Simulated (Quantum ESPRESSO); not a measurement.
**Al2O3 in Quantum ESPRESSO: convergence with k mesh**

Crystal: Al2O3.

```
Al O
1.0
     2.39880    1.38495    4.46271
    -2.39880    1.38495    4.46271
     0.00000   -2.76990    4.46271
Al O
4 6
Cartesian
  0.0000 0.0000 9.2806
  0.0000 0.0000 4.1075
  0.0000 0.0000 6.6941
  0.0000 0.0000 0.0000
  -0.6910 -1.2973 5.4640
  -1.4690 -0.0502 7.9241
  0.7780 -1.2471 7.9241
  -0.7780 1.2471 5.4640
  1.4690 0.0502 5.4640
  0.6910 1.2973 7.9241
```

Measurements of this composition are mostly on another form, of space group No. 167.

| Item | Value |
| --- | --- |
| Program | Quantum ESPRESSO 7.5 |
| Task | single point |
| Functional | PBEsol |
| Potentials or basis | GBRV 1.5 PBEsol |
| Cutoff | 612 eV |
| Density cutoff | 4898 eV |
| k mesh | 1 × 1 × 1 |
| Occupations | cold, width 0.05 eV |
| Spin | no spin polarisation |

These are the settings of the first run; the series varies k mesh, with any setting tied to it.

Hardware: 1 thread of Arm Neoverse V1, with other jobs on the host.

Problem. The values tried are 1 × 1 × 1, 2 × 2 × 2, 3 × 3 × 3, 4 × 4 × 4, 5 × 5 × 5, 6 × 6 × 6, 7 × 7 × 7, 8 × 8 × 8, loosest first. From which on does the largest force stay within 0.005 eV/Å of the tightest run that finished?

Solution. From 3 × 3 × 3 on.

```
   k mesh  energy less the tightest run, at zero smearing (meV/atom)  pressure (GPa)  largest force (eV/Å)  gap on the mesh (eV)  SCF cycles  CPU time (s)  peak memory (GiB)
1 × 1 × 1                                                     132.84            1.65                 0.444                 5.932           9           9.8               0.19
2 × 2 × 2                                                       4.29            3.47                 0.163                 5.984          10            19                0.2
3 × 3 × 3                                                       0.20            3.60                 0.183                 5.986          10            24                0.2
4 × 4 × 4                                                       0.01            3.61                 0.183                 5.975          10            47               0.21
5 × 5 × 5                                                       0.00            3.61                 0.183                 5.969          10            72               0.23
6 × 6 × 6                                                       0.00            3.61                 0.183                 5.970          10           120               0.25
7 × 7 × 7                                                       0.00            3.61                 0.183                 5.972          10           170               0.28
8 × 8 × 8                                                       0.00            3.61                 0.183                 5.963          10           260               0.34
```

Against the tightest run, the energy stays within 1 meV/atom from 3 × 3 × 3 on; the pressure stays within 0.1 GPa from 3 × 3 × 3 on; the gap on the mesh stays within 0.01 eV from 5 × 5 × 5 on. Meshes of other sizes hit other points, so gaps and Fermi surfaces needn't settle smoothly. The tightest run that finished is the yardstick and may itself not be fully converged.

Caveat, for the tightest run too: this smearing can shift energies of a crystal with a gap.
